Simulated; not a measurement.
The system is BaH2.

```
CELL_PARAMETERS angstrom
4.46203 0.00000 0.00000
-2.23101 3.86423 0.00000
0.00000 0.00000 6.05529
ATOMIC_POSITIONS crystal
Ba 0.33333 0.66667 0.25000
Ba 0.66667 0.33333 0.75000
H 0.00000 0.00000 0.00000
H 0.00000 0.00000 0.50000
H 0.66667 0.33333 0.25000
H 0.33333 0.66667 0.75000
```

The cell comes from a database or a generator and needn't be the stable form of this composition.

* Program: an electronic-structure code
* Task: relaxation of cell and atoms
* Functional: PBE
* Dispersion: D4
* Potentials or basis: built-in PAW
* Cutoff: 420 eV (not typed: the program's choice for these potentials)
* k mesh: 7 × 7 × 5
* Occupations: fermi-dirac, width 0.05 eV
* Spin: no spin polarisation

At the start: volume 17.40 Å³/atom.

Task: Where does the relaxation end?

Result: It ends after 6 steps and the volume is 16.31 Å³/atom (-6.2 %); space group P6_3/mmc (No. 194, to 0.05 Å).

Step by step:
| step | energy change (eV) | largest force (eV/Å) | volume (Å³) |
| --- | --- | --- | --- |
| 1 | 0.0000 | 0.0000 | 104.41 |
| 2 | -0.0319 | 0.0000 | 95.71 |
| 3 | -0.0425 | 0.0000 | 98.35 |
| 4 | -0.0430 | 0.0000 | 98.00 |
| 5 | -0.0431 | 0.0000 | 97.88 |
| 6 | -0.0406 | 0.0000 | 97.88 |

Final structure:
```
Ba H
1.0
     4.38639    0.00000    0.00000
    -2.19320    3.79873    0.00000
     0.00000    0.00000    5.87437
Ba H
2 4
Cartesian
  0.0000 2.5325 1.4686
  2.1932 1.2662 4.4058
  0.0000 0.0000 0.0000
  0.0000 0.0000 2.9372
  2.1932 1.2662 1.4686
  0.0000 2.5325 4.4058
```

Caveat: the plane-wave basis is chosen anew once the cell has moved, so the energies of steps on either side of that aren't comparable.

Time and hardware: the PBE+D4 cell relaxation behind this (6 atoms in its input) took 8.5 s of wall time on 2 threads of AMD EPYC 7R13 (Zen 3), with a peak memory of 0.45 GiB. Command: `dft run input.yaml --threads 2 --pin off --max-ram 5632MiB --backend cpu --events-out ev --progress --plain --runs-dir out`. The host was shared, and the program was a development build.
